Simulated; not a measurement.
Density of states of In2Pt (Fm-3m, a = 6.404 Å, b = 6.404 Å, c = 6.404 Å, α = 90.00°, β = 90.00°, γ = 90.00°), in states per eV and primitive cell, averaged over bins of 0.4 eV. All numbers below come from DFT r2SCAN, scalar-relativistic, plane waves, PAW.

Settings: cutoff 500 eV, Γ-centred mesh 12×12×12 on the computed 3-atom cell, Gaussian smearing of 0.10 eV; no spin polarisation.

The cell is relaxed at this level. The states (both spins) are summed by tetrahedra on a 18×18×18 mesh at the self-consistent density. Energies are bin centres; the table starts no lower than −8 eV and ends at 6 eV, or lower where the solved bands end.

It is a metal at this level.

```csv
E − E_F (eV),total,In 5p,Pt 5d,In 5s,Pt 6s
-7.85,0.77,0.28,0.05,0.29,0.13
-7.45,0.72,0.25,0.06,0.28,0.11
-7.05,0.61,0.20,0.06,0.25,0.08
-6.65,0.50,0.15,0.07,0.23,0.05
-6.25,1.06,0.34,0.14,0.53,0.02
-5.85,2.42,0.50,0.83,1.04,0.01
-5.45,1.38,0.26,0.70,0.39,0.02
-5.05,0.85,0.24,0.41,0.14,0.04
-4.65,0.82,0.28,0.39,0.09,0.05
-4.25,4.41,1.03,3.22,0.08,0.03
-3.85,3.85,0.69,2.97,0.05,0.09
-3.45,4.66,0.58,3.80,0.09,0.12
-3.05,7.18,0.30,6.58,0.05,0.16
-2.65,1.77,0.31,1.18,0.13,0.11
-2.25,0.95,0.29,0.44,0.11,0.08
-1.85,1.13,0.43,0.46,0.14,0.07
-1.45,1.06,0.49,0.34,0.14,0.05
-1.05,1.27,0.68,0.36,0.14,0.04
-0.65,1.27,0.72,0.31,0.14,0.04
-0.25,1.17,0.70,0.25,0.14,0.03
0.15,1.08,0.67,0.19,0.13,0.03
0.55,0.99,0.63,0.15,0.13,0.02
0.95,0.91,0.59,0.11,0.13,0.02
1.35,0.80,0.52,0.07,0.14,0.02
1.75,0.67,0.33,0.09,0.18,0.01
2.15,0.73,0.30,0.11,0.26,0.01
2.55,0.84,0.33,0.13,0.31,0.02
2.95,1.18,0.49,0.14,0.43,0.03
3.35,1.67,0.75,0.14,0.62,0.04
3.75,1.02,0.47,0.09,0.32,0.06
4.15,0.88,0.34,0.07,0.21,0.16
4.55,1.24,0.54,0.08,0.28,0.20
4.95,1.74,0.91,0.11,0.26,0.22
5.35,1.75,1.08,0.12,0.17,0.16
5.75,1.61,0.99,0.09,0.12,0.21
```

The columns after the total are the main Löwdin projections on the occupied valence shells of the potentials; 1 other is left out. The rest of the total lies in those, in shells that are empty in the free atom, which aren't projected, and between the atoms.

Spin-orbit coupling is left out, which matters for the bands of heavy elements.

Cost: 1 run of about 1.2 core-minutes, on Arm Neoverse V1 (shared hosts).